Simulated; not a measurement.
TiMo under changes of volume

One of the cells (15.989 Å³/atom); the others are scaled copies at fixed shape and fractional positions:

```
CELL_PARAMETERS angstrom
1.59357 -2.36042 0.00000
1.59357 2.36042 0.00000
0.00000 0.00000 4.25072
ATOMIC_POSITIONS crystal
Mo 0.00000 0.00000 0.00000
Ti 0.50000 0.50000 0.50000
```

The cell comes from a database or a generator and needn't be the stable form of this composition.

* Program: an electronic-structure code
* Functional: LDA
* Potentials or basis: all-electron LAPW, scalar-relativistic
* Cutoff: 262 eV (chosen from the basis error)
* Basis error allowed: 0.001 eV/atom
* k mesh: 10 × 10 × 6
* Occupations: fermi-dirac, width 0.05 eV
* Spin: no spin polarisation

```csv
volume (Å³/atom),energy over the lowest point (meV/atom),pressure (GPa)
15.030,0.00,-0.6
15.350,5.45,-4.6
15.669,18.43,-8.2
15.989,38.20,-11.4
16.309,?,?
16.629,95.51,-17.0
16.948,131.91,-19.3
```

Problem. What does the run at 16.309 Å³/atom give?

Solution. Energy over the lowest point 64.09 meV/atom; pressure -14.3 GPa.

Worked out: A Birch-Murnaghan fit of order 3 (a polynomial in V^(-2/3)) to the other rows has its minimum at 14.97 Å³/atom, just outside them, with B0 = V·E''(V) = 198 GPa and B' = 3.7 at fixed shape and positions, which overstates the stiffness. It gives 64.08 meV/atom at 16.309 Å³/atom, against the run's 64.09, and -dE/dV = -14.4 GPa, against -14.3.

Energies are extrapolated to zero smearing.

Run times: 7 timed runs behind this (LDA single point; inputs of 2 atoms) needed 19 s of wall time each, on one thread of Intel Xeon Platinum 8488C (Sapphire Rapids). Launch command: `dft run input.yaml --threads 1 --pin off --max-ram 3072MiB --backend cpu --events-out ev --progress --plain --runs-dir out`. The hosts were shared, and the program was a development build.
